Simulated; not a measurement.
Structure search for Ba₂ZnP₂

Method: DFT PBE, scalar-relativistic, plane waves, PAW. Settings: cutoff 420 eV, Γ-centred meshes spaced at most about 0.3 Å⁻¹, and about 0.25 Å⁻¹ or finer for metals (2π included), Gaussian smearing. No spin polarisation.

Formation energies are uncorrected and refer to the elements' standard structures at the same level. The references include black phosphorus.

These are static total energies at zero pressure. The comparison covers the computed candidates alone. Kohn–Sham gaps at this level usually fall short of measured ones. The reference form of P is held partly by dispersion forces, which this level lacks.

Invented guesses and database cells were relaxed alike, and ends that match in structure were merged. ΔE counts from the first row. Coordination counts P atoms around Ba and Zn (those within 1.25 times the shortest such distance or 1.15 times the sum of covalent radii; a plus sign parts nearer from farther groups; the shortest distance is added where it is long for a bond; a slash parts the counts of unlike sites). The ends were matched against large subsets of the Crystallography Open Database and the Materials Project, so a missing match doesn't prove that a structure is unreported.

| # | reached from | type and space group | atoms | Å³/atom | coordination | ΔE (meV/atom) | gap on mesh (eV) | in databases |
| --- | --- | --- | --- | --- | --- | --- | --- | --- |
| 1 | a cell as deposited in COD | Ibam (No. 72) | 10 | 28.8 | Ba 6, Zn 4 | 0 | 0.74 | COD |
| 2 | Ca2ZnN2 type (I4/mmm) | I4/mmm (No. 139) | 5 | 34.2 | Ba 5, Zn 2 | 48 | 0.45 | no match |
| 3 | random cell | P4_2/mcm (No. 132) | 10 | 29.1 | Ba 6, Zn 4 | 54 | 0.47 | no match |
| 4 | Mg2ZnAs2 type (P3m1) | P3m1 (No. 156) | 5 | 31.6 | Ba 3+1/3+3, Zn 3 | 157 | 0.00 | no match |
| 5 | Tb2Ni2Sn type (P4/mbm) | P4/mbm (No. 127) | 10 | 29.0 | Ba 6, Zn 4 from 3.3 Å | 198 | 0.00 | no match |

The lowest: Space group Ibam (No. 72), orthorhombic, a = 6.801 Å, b = 13.213 Å, c = 6.420 Å. Ba has 2 Zn at 3.21 Å and 6 P at 3.32–3.46 Å; Zn is surrounded by 4 P at 2.52 Å, 4 Ba at 3.21 Å and 2 Zn at 3.21 Å; P has 2 Zn at 2.52 Å and 6 Ba at 3.32–3.46 Å. Its energy over the elements is −0.940 eV/atom. It is a structure that the Crystallography Open Database (COD) lists.

Space group Ibam (No. 72). a = 6.801 Å, b = 13.213 Å, c = 6.420 Å, α = 90.00°, β = 90.00°, γ = 90.00°
```
atom  site  symmetry       x       y       z
  Ba    8j       ..m  0.6940  0.8607  0.5000
  Zn    4a       222  0.0000  0.0000  0.2500
   P    8j       ..m  0.6992  0.6056  0.5000
```

The second: Space group I4/mmm (No. 139), tetragonal, a = 4.689 Å, c = 15.535 Å. Ba has 5 P at 3.17–3.32 Å; Zn has 2 P at 2.21 Å; P is surrounded by 1 Zn at 2.21 Å and 5 Ba at 3.17–3.32 Å. Counting P atoms around Ba and Zn, the first has Ba 6, Zn 4 and the second has Ba 5, Zn 2. Cells relaxed within their symmetry can be saddle points. Some candidate types were left out of the draw beforehand, so a known form may be missing.
